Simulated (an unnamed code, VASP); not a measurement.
# One calculation of BP, two programs

Contents of INCAR:

```
SYSTEM = BP
PREC = Accurate
ENCUT = 520
EDIFF = 1E-7
ISMEAR = 0
SIGMA = 0.05
LREAL = .False.
LASPH = .True.
NELM = 100
ALGO = Normal
ISIF = 2
LWAVE = .False.
LCHARG = .True.
LELF = .True.
LVHAR = .True.
NBANDS = 16
```

File KPOINTS:

```
Automatic mesh
0
Gamma
  12 12 6
  0 0 0
```

Contents of POSCAR:

```
BP
1.0
    3.1086077452      0.0000000000      0.0000000000
   -1.5543038726      2.6921332778      0.0000000000
    0.0000000000      0.0000000000      5.0255698535
B P
2 2
Direct
    0.6666666667      0.3333333333      0.5004073400
    0.3333333333      0.6666666667      0.0004073400
    0.6666666667      0.3333333333      0.8745926600
    0.3333333333      0.6666666667      0.3745926600
```

Input for the unnamed code:

```yaml
crystal:
  lattice:
    - [3.1086077452, 0.0, 0.0]
    - [-1.5543038726, 2.6921332778, 0.0]
    - [0.0, 0.0, 5.0255698535]
  atoms:
    - { symbol: B, position: [0.6666666667, 0.3333333333, 0.50040734] }
    - { symbol: B, position: [0.3333333333, 0.6666666667, 0.00040734] }
    - { symbol: P, position: [0.6666666667, 0.3333333333, 0.87459266] }
    - { symbol: P, position: [0.3333333333, 0.6666666667, 0.37459266] }
basis:
  ecutwfc: 420
kpoints:
  mp_grid: { grid: [12, 12, 6] }
hamiltonian:
  xc: lda
scf:
  occupations: { method: gaussian, width: 0.05 }
output:
  forces: true
  stress: true
  eigenvalues: true
```

Change from the starting cell: strain -0.025 along x and y, -0.050 along z, atoms carried along.

Alike in both runs: task single point; functional LDA; k mesh 12 × 12 × 6; occupations gaussian, width 0.05 eV; no spin polarisation.

```csv
,VASP,unnamed code
version,VASP 6.6.1,unnamed code
potentials or method,"VASP PAW LDA potentials, release 64 (B, P)","scalar-relativistic, plane waves, PAW"
plane-wave cutoff (eV),520,420
valence electrons in the cell,16,16
```

```csv
,VASP,unnamed code,unnamed code less VASP
gap on the k mesh at the Fermi level (eV),0.48,0.49,+0.007
least direct gap on the mesh (eV),2.55,2.55,+0.001
pressure (GPa),15.0,15.2,+0.17
largest component of the traceless stress (GPa),10.67,10.66,-0.004
rms of the force components (eV/Å),0.169,0.170,+0.0009
```

Atom by atom the forces differ by 0.001 eV/Å (rms over components).

Caveats: so large a pressure means that the cell lies far from this level's equilibrium, or that cutoff or potentials fall short (VASP). A k mesh can miss the band edges.

Cost of the runs:

|  | unnamed code | VASP |
| --- | --- | --- |
| wall time | 2.5 s | not given |
| run on | 1 thread | 1 core |
| processor | not recorded | Intel Xeon 6975P-C (Granite Rapids) |
| launch command | `dft run input.yaml --threads 1 --pin off --max-ram 1228MiB --backend cpu --events-out ev --progress --plain --runs-dir out` | `mpirun -np 1 vasp_std > vasp.out` |

Each run was timed once on a shared host, so it is rough. A time includes anything else that the run computed. The unnamed code was a development build. These times show the scale of the cost.
